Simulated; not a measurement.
# AlN with an Al vacancy — gradients around a point defect

Defect: an Al vacancy, cell charge -3, 53 atoms; a supercell of AlN (rock salt type, Fm-3m) built from a COD entry (perhaps calculated rather than measured), with all atoms left at the host's positions.

Space group Fm-3m (No. 225); a = 11.8140 Å.

```csv
site,Wyckoff,site symmetry,x,y,z
Al1,48h,m.m2,0.1667,0.1667,0.0000
Al4,32f,.3m,0.3333,0.1667,0.1667
Al14,24e,4m.m,0.5000,0.5000,0.3333
N27,32f,.3m,0.1667,0.1667,0.1667
N29,24e,4m.m,0.5000,0.5000,0.1667
N31,48i,m.m2,0.5000,0.3333,0.3333
N40,4b,m-3m,0.5000,0.5000,0.5000
```

One atom of each set is listed; the run and its k-mesh use a cell of 53 atoms with edges of 8.35, 8.35, 8.35 Å.

The vacancy sits at fractional position (0.0000, 0.0000, 0.0000).

Method: Kohn–Sham DFT, PBE, plane waves and PAW, scalar-relativistic, 420 eV cutoff, Γ-centred 3×3×3 k-points, Fermi–Dirac smearing 0.01 eV, cell charge -3.

C_Q = eQV_zz/h, which is 24.18 MHz for Q = 1 b and V_zz = 10²¹ V/m²; η = (V_xx − V_yy)/V_zz.

Moments used: Q(14N) = 20.44 mb; Q(27Al) = 146.6 mb.

(1) List the sites by distance from the defect with their parameters.

## Answers

(1) The run is not spin-polarised.

```csv
site,atoms alike,distance (Å),to the next image (Å),V_zz (10²¹ V/m²),η,C_Q (MHz)
N29,6,1.97,7.10,-2.19,0.00,-1.08
Al1,12,2.78,5.57,0.94,0.03,3.34
N27,8,3.41,5.91,-0.71,0.00,-0.349
Al14,6,3.94,6.23,-1.71,0.00,-6.08
N31,12,4.40,4.40,-1.08,0.06,-0.534
Al4,8,4.82,4.82,-0.037,0.00,-0.130
N40,1,5.91,5.91,0.00,–,0
```

In the pure host every site is cubic and has no gradient, so all of these come from the defect and its images; values under about 0.05 can also be numerical noise.

The defect repeats with the cell of 53 atoms, so it feels its images. N31, Al4 and N40 lie about as near to a second image as to the first, so V_zz and η there (zeros too) aren't those beside a lone defect. A uniform background compensates the cell's charge. The cell keeps the host's lattice, and with the defect in it the PBE pressure is 19 GPa (in a charged cell this depends on the convention for the mean potential). The neighbours have not yet relaxed around the defect (largest force 3.0 eV/Å), and relaxing can change the values around it severalfold.

Time and hardware: the run behind this (53 atoms in its input) needed 58 s of wall time on one thread of Arm Neoverse V1. Launch command: `dft run input.yaml --threads 1 --pin off --max-ram 3072MiB --backend cpu --events-out ev --progress --plain --runs-dir out`. The machine was shared with other jobs. The program was a development build.
